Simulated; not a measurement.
Equation of state of CuCl

```
Cu Cl
1.0
     3.91000    0.00000    0.00000
    -1.95500    3.38616    0.00000
     0.00000    0.00000    6.42000
Cu Cl
2 2
Direct
  0.33333 0.66667 0.00000
  0.66667 0.33333 0.50000
  0.33333 0.66667 0.38500
  0.66667 0.33333 0.88500
```

The cell comes from COD entry 9008865, which wasn't checked; take it as a given geometry.

All numbers are computed: DFT, PBEsol, all-electron LAPW, scalar-relativistic; DFT, PBEsol, PAW with the program's default frozen-core files, scalar-relativistic.

For LAPW: a Γ-centred 12×12×7 k mesh, Fermi–Dirac smearing of 0.03 eV, basis error target 1 meV/atom, no spin polarisation. PAW takes a cutoff of 420 eV at this cell (files made with PBE, cores remade for this functional). The runs share mesh, smearing and spin set-up. Plane-wave (PAW) pressures include the program's estimate of the Pulay term.

The cell above is scaled evenly, with fractional coordinates and shape held.

```csv
V/V(cell),V (Å³/atom),"P, LAPW (GPa)","P, PAW (GPa)","gap on the k mesh, LAPW (eV)","free energy over the lowest listed, PAW (meV/atom)"
0.9400,19.975,-3.71,-3.74,0.44,0.0
0.9600,20.400,-4.54,-4.57,0.40,11.0
0.9800,20.825,-5.26,-5.29,0.37,24.1
0.9900,21.038,-5.59,-5.61,0.35,31.4
1.0000,21.250,-5.89,-5.91,0.34,39.0
1.0100,21.463,-6.16,-6.19,0.33,47.0
1.0200,21.675,-6.42,-6.44,0.31,55.4
1.0400,22.100,-6.88,-6.90,0.29,73.1
1.0600,22.525,?,?,?,?
```

(1) Fill in the row V/V(cell) = 1.0600.

Results:

(1) P, LAPW (GPa) = -7.28, P, PAW (GPa) = -7.30, gap on the k mesh, LAPW (eV) = 0.27, free energy over the lowest listed, PAW (meV/atom) = 92.0.

Time and hardware: 18 timed runs behind this (inputs of 4 atoms) took 17 s to 2.5 min of wall time each (median 89 s), on one thread of Arm Neoverse V2. Launch command: `dft run input.yaml --threads 1 --pin off --max-ram 6144MiB --backend cpu --events-out ev --progress --plain --runs-dir out`. The hosts were shared, and the program was a development build.
